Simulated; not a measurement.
**Ca2Si with Ag replacing Ca: a ladder of calculations**

Cell of run 1: a supercell of Ca2Si (space group Pnma) built from a computed structure from the Materials Project (it need not be an observed phase), with all atoms left at the host's positions.

Space group Cm (No. 8); a = 15.2109, b = 9.6643, c = 11.7999 Å, β = 130.13°.

```csv
site,Wyckoff,site symmetry,x,y,z
Ag,2a,m,0.1646,0.0000,0.9249
Ca2,2a,m,0.6646,0.0000,0.9249
Ca3,4b,1,0.0854,0.2500,0.0751
Ca5,2a,m,0.7397,0.0000,0.5751
Ca6,2a,m,0.2397,0.0000,0.5751
Ca7,4b,1,0.5103,0.2500,0.4249
Ca9,4b,1,0.2762,0.7500,0.8214
Ca11,2a,m,0.4738,0.0000,0.1786
Ca12,2a,m,0.4738,0.5000,0.1786
Ca13,4b,1,0.9547,0.7500,0.6786
Ca15,2a,m,0.7953,0.0000,0.3214
Ca16,2a,m,0.7953,0.5000,0.3214
Si17,4b,1,0.6965,0.7500,0.3960
Si19,2a,m,0.0535,0.0000,0.6040
Si20,2a,m,0.0535,0.5000,0.6040
Si21,4b,1,0.3005,0.2500,0.1040
Si23,2a,m,0.9495,0.0000,0.8960
Si24,2a,m,0.4495,0.0000,0.8960
```

One atom of each set is listed; the run and its k-mesh use a cell of 24 atoms with edges of 10.23, 11.80, 9.01 Å.

Relaxed positions (PBE, cell held):

Ag (0.1628, 0.0000, 0.9546)
Ca2 (0.6637, 0.0000, 0.9183)
Ca3 (0.0850, 0.2474, 0.0711)
Ca5 (0.7303, 0.0000, 0.5780)
Ca6 (0.2558, 0.0000, 0.5699)
Ca7 (0.5114, 0.2533, 0.4253)
Ca9 (0.2699, 0.7836, 0.8237)
Ca11 (0.4639, 0.0000, 0.1700)
Ca12 (0.4692, 0.5000, 0.1677)
Ca13 (0.9643, 0.7781, 0.6915)
Ca15 (0.7915, 0.0000, 0.3218)
Ca16 (0.7933, 0.5000, 0.3063)
Si17 (0.6981, 0.7556, 0.3945)
Si19 (0.0663, 0.0000, 0.6119)
Si20 (0.0422, 0.5000, 0.5973)
Si21 (0.2989, 0.2441, 0.1014)
Si23 (0.9501, 0.0000, 0.8906)
Si24 (0.4555, 0.0000, 0.8987)

All runs are DFT with the program (plane waves and PAW, scalar-relativistic unless spin–orbit coupling is named, Γ-centred meshes, Fermi–Dirac smearing where given) in this cell, at cell charge -1.

Run 1: PBE, atoms at the host's positions; 420 eV, 3×3×3 k-points, smearing 0.01 eV.
Run 2: PBE, atoms relaxed; 420 eV, 3×3×3 k-points, smearing 0.01 eV.
Run 3: r2SCAN, at the relaxed atoms; 500 eV, 3×3×3 k-points, smearing 0.01 eV.

(1) What does each run give, and what moves the gradients most?

## Answers

(1) 

```tsv
run	Ag V_zz (η)	Ca6 V_zz (η)	Ca9 V_zz (η)	Ca13 V_zz (η)
1	-1.09 (0.96)	0.99 (0.12)	1.00 (0.73)	0.66 (0.81)
2	6.20 (0.20)	2.04 (0.13)	1.44 (0.30)	1.52 (0.15)
3	7.30 (0.19)	2.16 (0.10)	1.55 (0.29)	1.65 (0.13)
```

V_zz in 10²¹ V/m²; 4 of the 18 sets of like atoms are followed. Against run 1, the gradient tensors on these sites move by at most 5.83 in run 2 (Ag), 6.92 in run 3 (Ag). Taken one at a time, the positions of the atoms (as given or relaxed) move the tensors on these sites by up to 5.83 (largest principal value of the change, on Ag), the functional (r2SCAN with its higher cutoff) by 1.10 (Ag). On some sites the largest principal value moves to another axis from run to run, and the sign of V_zz can flip with it. On Ca6 and Ca9 V_xx and V_yy change places between runs (or their axes turn by over 50°), so η hides a larger change.

The defect repeats with the cell of 24 atoms, so it feels its images: sites between two images don't show the values beside a lone defect, and zeros or small values of η there can come from the images' arrangement. Ca carries a gradient in the pure host already, so the values there aren't the defect's effect alone. A uniform background compensates the cell's charge. Without spin–orbit coupling (the program notes it for Ag) the gradients can shift by some per cent, and by up to a factor of two, as the program warns. The relaxation keeps the site symmetry m of the start, so the impurity can move only within its mirror plane; a start off the site could end lower. In runs 1, 2, 3 the gap is small for the k-mesh or the smearing, and small gradients can still move by 0.1 × 10²¹ V/m² or more. In run 1 the atoms aren't at the calculated equilibrium (largest force 0.53 eV/Å).

Run times: 3 timed runs behind this (inputs of 24 atoms) took 3.2 to 12 min of wall time each, on one thread of Arm Neoverse V1. Launch command: `dft run input.yaml --threads 1 --pin off --max-ram 3072MiB --backend cpu --events-out ev --progress --plain --runs-dir out`. The machines were shared, and the program was a development build.
